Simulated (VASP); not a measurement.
Write the native input for VASP 6.6.1 that does the following.

```
Task                   : single point
Functional             : PBE
Potentials or basis    : VASP PAW PBE potentials, release 64 (Ti_sv, H)
Cutoff                 : 520 eV
k mesh                 : 10 × 10 × 10
Occupations            : fermi-dirac, width 0.05 eV
Spin                   : no spin polarisation
Further INCAR settings : ALGO = Normal; EDIFF = 1e-07; NBANDS = 14
```

The structure of TiH2 lies in POSCAR:

```
TiH2
1.0
    0.0000000000      2.2158000000      2.2158000000
    2.2158000000      0.0000000000      2.2158000000
    2.2158000000      2.2158000000      0.0000000000
Ti H
1 2
Direct
    0.0000000000      0.0000000000      0.0000000000
    0.7500000000      0.7500000000      0.7500000000
    0.2500000000      0.2500000000      0.2500000000
```

The input as run:

INCAR

```
PREC = Accurate ; ENCUT = 520
EDIFF = 1E-7 ; ISMEAR = -1
SIGMA = 0.05 ; LREAL = F
LASPH = T ; NELM = 60
ALGO = Normal ; ISIF = 2
LWAVE = F ; LCHARG = F
GGA = PE ; NBANDS = 14
```

KPOINTS

```
Automatic mesh
0
Gamma
  10 10 10
```

Potentials or basis: VASP PAW PBE potentials, release 64 (Ti_sv, H).

Launch:

```bash
$ cat potpaw_PBE.64/Ti_sv/POTCAR potpaw_PBE.64/H/POTCAR > POTCAR
$ mpirun -np 1 vasp_std > vasp.out
```

Results of the run:

```json
{"Pressure": "-0.8 GPa", "Band gap on the k mesh": "none (metal or under the smearing width)"}
```

Wall time 28 s on 1 thread of AMD EPYC 7R13 Processor (Zen 3), on a shared host, peak memory 0.11 GiB.
